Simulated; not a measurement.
PbHfO3 (Pm-3m) from a database structure: an output whose functional has been blanked. The cell was relaxed beforehand with r2SCAN.

```
Hf Pb O
1.0
     4.13199    0.00000    0.00000
     0.00000    4.13199    0.00000
     0.00000    0.00000    4.13199
Hf Pb O
1 1 3
Cartesian
  2.0660 2.0660 2.0660
  0.0000 0.0000 0.0000
  0.0000 2.0660 2.0660
  2.0660 0.0000 2.0660
  2.0660 2.0660 0.0000
```

```
Crystal: 5 atoms, lattice volume = 70.547 Å³
Basis set: ecut = 500 eV, 1791 PW (Γ)
Bands: 34, of which v1, the nominal top of the filled ones, is band 29 counted from 1 (28 counted from 0)
Symmetry: 48 space group operations
Space group: Pm-3m (ITA 221)
k-points: 20 of 216
preconditioner: auto → Resta (q_TF=auto, 2.641 Å⁻¹)  ε∞=4.7  [insulator: Δε(μ)=3.054 eV  ℏωp=33.1 eV]
SCF converged after 8 iterations
Free energy (F): -29365.462523 eV
Fermi energy:    11.179293 eV
--- Per-component energies (eV) ---
  E_band       = -101.618157
  E_kinetic    = 1235.478520
  E_local      = -8201.251424
  E_nonlocal   = -753.237826
  E_hartree    = 3677.565559
  E_xc         = -713.972108
  E_vxc        = -757.443150
  E_paw        = -17861.712436
  E_vpaw       = 974.590188
  E_vtau       = 45.109854
  E_ewald      = -6749.526890
  E_core_change = 1.191202
--- Stress (GPa, compression-positive) ---
        0.006081       0.000000       0.000000
        0.000000       0.006081       0.000000
        0.000000       0.000000       0.006081
  P = ⅓ Tr σ = 0.0061 GPa (0.061 kbar)
--- Band table (eV; the first three rows and the last of 20) ---
  k-point 0: bands = […, 10.1572, 10.1572, 10.1572, 10.7553, 10.7553, 10.7553, 15.9843, 15.9843, 15.9843, 18.2881, …]
  k-point 1: bands = […, 9.9681, 9.9681, 10.0977, 10.2212, 10.7025, 10.7025, 15.9978, 16.4709, 16.4709, 16.9428, …]
  k-point 2: bands = […, 9.5842, 9.5842, 9.9834, 10.5721, 10.6975, 10.6975, 15.0686, 16.0251, 16.9935, 16.9935, …]
  k-point 19: bands = […, 6.6990, 7.1814, 7.1814, 11.1242, 11.1242, 11.1242, 17.5152, 17.5152, 17.5152, 19.8503, …]
```

The file bands.tsv (bands near the Fermi energy, numbered from 0, rounded):
```tsv
# k_distance	band_24	band_25	band_26	band_27	band_28	band_29	band_30	band_31	band_32
# fermi_ev = 11.179293
# [0, 0, 0] at k_distance = 0.000000
# [0, 0.5, 0] at k_distance = 0.760309
# [0.5, 0.5, 0] at k_distance = 1.520618
# [0.5, 0.5, 0.5] at k_distance = 2.280927
# [0, 0, 0.5] at k_distance = 3.356166
# levels_relative_to = fermi_ev
0.000	-1.022	-1.022	-0.424	-0.424	-0.424	4.805	4.805	4.805	7.109
0.760	-1.772	-1.251	-0.465	-0.465	0.000	2.914	4.860	5.791	5.791
1.521	-2.083	-2.083	-1.526	-1.013	-0.028	4.948	5.004	5.004	7.147
2.281	-3.998	-3.998	-0.055	-0.055	-0.055	6.336	6.336	6.336	8.671
3.356	-1.772	-1.251	-0.465	-0.465	0.000	2.914	4.860	5.791	5.791
```
In order the rows are Γ, X, M, R, X.

Task: Which level of theory was used?
A. PBE
B. LDA
C. r2SCAN0
D. r2SCAN

Result: D. r2SCAN. The term E_vtau belongs to a meta-GGA, which reads the kinetic-energy density. There is no exchange loop, so no exact exchange. The stress vanishes on a cell relaxed with r2SCAN. r2SCAN gives a direct gap of 2.91 eV at X. The log narrows the family; the member has to be judged from the numbers.

Command: `dft run input.yaml --threads 4 --pin off --max-ram 6451MiB --backend cpu --events-out ev --progress --plain --runs-dir out`. It took 2.9 s on 4 threads of Arm Neoverse V1, with other jobs on the host, load about 0.4 per core; peak host memory 0.55 GiB.

Calculated for a static, non-magnetic cell.

Spin-orbit coupling is left out; in compounds of Pb, Bi, Tl or Hg it can lower a gap by up to about 1 eV, split its edges or invert the bands.
